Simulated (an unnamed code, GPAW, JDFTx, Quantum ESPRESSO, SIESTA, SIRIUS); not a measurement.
CrSBr: 6 runs at one level of theory

```
Br Cr S
1.0
     3.54046    0.00000    0.00000
     0.00000    4.75547    0.00000
     0.00000    0.00000    8.39404
Br Cr S
2 2 2
Direct
  0.50000 0.50000 0.33404
  0.00000 0.00000 0.66596
  0.00000 0.50000 0.12126
  0.50000 0.00000 0.87874
  0.00000 0.00000 0.07050
  0.50000 0.50000 0.92950
```

The cell is a database's computed one, not the measured one.

Alike in all runs: task single point; functional PBEsol; k mesh 8 × 6 × 3; occupations fermi-dirac, width 0.05 eV; collinear spin, ferromagnetic start; no spin-orbit coupling. Pressure is positive in compression and, in plane waves, holds the error of the finite cutoff.

```csv
program and potentials,plane-wave cutoff (eV),notes,pressure (GPa),net moment per atom (μB),largest force (eV/Å)
"JDFTx, PseudoDojo-SR-PBEsol-0.4.1-standard with smoothed tails",1279,9 valence electrons an atom on average,-2.72,1.00,0.323
"unnamed code, all-electron LAPW, scalar-relativistic",-,-,-2.89,1.00,0.340
"GPAW, PAW data sets generated for this functional",600,6.33 valence electrons an atom on average,-2.58,1.00,0.293
"SIESTA, files PseudoDojo sr-pbesol-0.4.1-standard, DZP (energy shift 0.003 Ry; two zetas on semicore shells)",-,atomic basis; 9 valence electrons an atom on average,-2.70,1.00,0.247
"Quantum ESPRESSO, GBRV 1.5 PBEsol",612,9 valence electrons an atom on average,-2.84,1.00,0.341
"SIRIUS, PseudoDojo 0.4.1 PBEsol standard (scalar relativistic)",1280,9 valence electrons an atom on average,-2.72,1.00,0.323
```

Force on atom 5 (S), eV/Å:

```json
{"program and potentials": "JDFTx, PseudoDojo-SR-PBEsol-0.4.1-standard with smoothed tails", "x": "0.000", "y": "0.000", "z": "-0.323"}
{"program and potentials": "unnamed code, all-electron LAPW, scalar-relativistic", "x": "0.000", "y": "0.000", "z": "-0.340"}
{"program and potentials": "GPAW, PAW data sets generated for this functional", "x": "0.000", "y": "0.000", "z": "-0.293"}
{"program and potentials": "SIESTA, files PseudoDojo sr-pbesol-0.4.1-standard, DZP (energy shift 0.003 Ry; two zetas on semicore shells)", "x": "0.000", "y": "0.000", "z": "-0.247"}
{"program and potentials": "Quantum ESPRESSO, GBRV 1.5 PBEsol", "x": "0.000", "y": "0.000", "z": "-0.341"}
{"program and potentials": "SIRIUS, PseudoDojo 0.4.1 PBEsol standard (scalar relativistic)", "x": "0.000", "y": "0.000", "z": "-0.323"}
```

The pressure spans -2.89 (unnamed code, all-electron LAPW, scalar-relativistic) to -2.58 GPa (GPAW, PAW data sets generated for this functional), with all-electron results at -2.89. All agree on the net moment per atom. The state is the one that the start led to, which needn't be the lowest. Rows in atomic bases carry the error of their basis and grid, which can be large.

The functional is the same throughout but for its coding, so the spread measures potentials, basis and numerics; runs on potential files found faulty are left out.

Wall time with 6 atoms in the input: PBEsol single point in the unnamed code, 4 min on 4 threads. The hosts were shared, and the unnamed code was a development build. Quantum ESPRESSO was version 7.5.
